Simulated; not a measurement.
# NbN: response to strain

Aim: deform NbN (zz strain of +2 %) and compute stress, forces and field gradients with LAPW, PAW and all-electron datasets made for the crystal.

Computed with an electronic-structure code (DFT LDA, scalar-relativistic, unless a step's input says otherwise).

**1. The structure to begin with**

Symmetry: P6_3/mmc, No. 194, hexagonal system. Conventional cell: a = 2.967 Å, b = 2.967 Å, c = 5.538 Å, α = 90.00°, β = 90.00°, γ = 120.00°. Nb (site symmetry -6m2) is surrounded by 6 N at 2.20 Å. Around N (site symmetry -3m) lie 6 Nb at 2.20 Å.

Structure file:

```xyz
4
Lattice="2.9670 0.0000 0.0000 -1.4835 2.5695 0.0000 0.0000 0.0000 5.5380" Properties=species:S:1:pos:R:3 pbc="T T T"
Nb    0.0000    1.7130    1.3845
Nb    1.4835    0.8565    4.1535
N     0.0000    0.0000    0.0000
N     0.0000    0.0000    2.7690
```

Atoms are numbered in the order of the input: Nb1, Nb2, N3, N4.

**2. The deformed structure**

Space group P6_3/mmc before, P6_3/mmc after.

**3. All-electron LAPW**

Contents of input.yaml:

```yaml
crystal:
  lattice:
    - [2.9670011375, 0.0, 0.0]
    - [-1.4835005688, 2.5694983581, 0.0]
    - [0.0, 0.0, 5.64876]
  atoms:
    - { symbol: Nb, position: [0.3333333333, 0.6666666667, 0.25] }
    - { symbol: Nb, position: [0.6666666667, 0.3333333333, 0.75] }
    - { symbol: "N", position: [0.0, 0.0, 0.0] }
    - { symbol: "N", position: [0.0, 0.0, 0.5] }
kpoints:
  mp_grid: { grid: [13, 13, 6] }
  band_path:
    path:
      - [0.0, 0.0, 0.0]
      - [0.5, 0.0, 0.0]
      - [0.3333333333, 0.3333333333, 0.0]
      - [0.0, 0.0, 0.0]
      - [0.0, 0.0, 0.5]
      - [0.5, 0.0, 0.5]
      - [0.3333333333, 0.3333333333, 0.5]
      - [0.0, 0.0, 0.5]
      - [0.5, 0.0, 0.5]
    npoints: 5
scf:
  occupations: { method: fermi_dirac, width: 0.03 }
hamiltonian:
  xc: lda
  pseudopotentials: { kind: all_electron, lapw: { basis_error: 0.0005 } }
output:
  forces: true
  stress: true
  eigenvalues: true
```

On the command line:

```console
$ dft run input.yaml --threads 1 --pin off --max-ram 4096MiB --backend cpu --events-out ev --progress --plain --runs-dir out
```

**4. Frozen-core PAW**

Contents of input.yaml:

```yaml
crystal:
  lattice:
    - [2.9670011375, 0.0, 0.0]
    - [-1.4835005688, 2.5694983581, 0.0]
    - [0.0, 0.0, 5.64876]
  atoms:
    - { symbol: Nb, position: [0.3333333333, 0.6666666667, 0.25] }
    - { symbol: Nb, position: [0.6666666667, 0.3333333333, 0.75] }
    - { symbol: "N", position: [0.0, 0.0, 0.0] }
    - { symbol: "N", position: [0.0, 0.0, 0.5] }
kpoints:
  mp_grid: { grid: [13, 13, 6] }
scf:
  occupations: { method: fermi_dirac, width: 0.03 }
hamiltonian:
  xc: lda
  pseudopotentials: { kind: paw }
output:
  forces: true
  stress: true
  eigenvalues: true
  efg: { contact_densities: true }
  write_density: true
  write_potential: true
  elf: true
  volumetric_format: npy
```

**5. All-electron PAW on datasets made for the crystal**

input.yaml, as its differences from that of step 4:

```diff
@@ -16,3 +16,3 @@
   xc: lda
-  pseudopotentials: { kind: paw }
+  pseudopotentials: { kind: all_electron, datasets: crystal }
 output:
@@ -22,5 +22 @@
   efg: { contact_densities: true }
-  write_density: true
-  write_potential: true
-  elf: true
-  volumetric_format: npy
```

(Steps that only read results are left out.)

Before running it: what results should come out? Wanted: pressure; largest shear or deviatoric stress.

**Answer**, as computed:

```
                                 quantity                                                 value
                                 pressure  LAPW -15.42, PAW -15.47, crystal datasets -15.42 GPa
largest shear or deviatoric stress (LAPW)                                              7.18 GPa
```

In words: The largest part of the stress beyond the pressure is 7.18 GPa in size, in the zz component; the atoms are carried along and not relaxed. No run of the undeformed cell stands beside it, so the pressure holds what the given cell had before the change. PAW: stress within 0.07 GPa of LAPW. Crystal datasets: stress within 0.01 GPa of LAPW.

Timing: 3 timed runs behind this (inputs of 4 atoms) took 4 to 43 s of wall time each, on one thread of Intel Xeon Platinum 8488C (Sapphire Rapids). The hosts were shared with other jobs. The program was a development build.
